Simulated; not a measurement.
Wires are cut from relaxed bulk C (Fd-3m, 5.61 Å³/atom, gap on the mesh 4.07 eV); atoms and period are relaxed, and energies count from that bulk. Caps count from half an H2 molecule.

Method: DFT PBEsol, scalar-relativistic, plane waves, PAW.

Cutoff 420 eV, Gaussian smearing of 0.05 eV, energies at zero smearing, symmetry of each start kept, no spin polarisation.

```csv
start,atoms,k mesh,excess energy (eV per host atom),line energy (eV/Å),period (Å),gap on the mesh (eV),highest filled level or Fermi level under vacuum (eV)
"[111] wire, 8 host atoms a period with H caps",22,1×1×6,-0.507,-0.630,6.445,5.91,6.56
"[111] wire, 12 host atoms a period with H caps",30,1×1×6,-0.409,-0.778,6.306,5.26,6.03
"[111] wire, 14 host atoms a period with H caps",32,1×1×6,-0.356,-0.789,6.309,4.98,5.84
```

Each run keeps its start's symmetry and one magnetic start, so lower states can exist.

Cost: 3 runs of about 12 core-minutes in all, on Arm Neoverse V2 (shared hosts).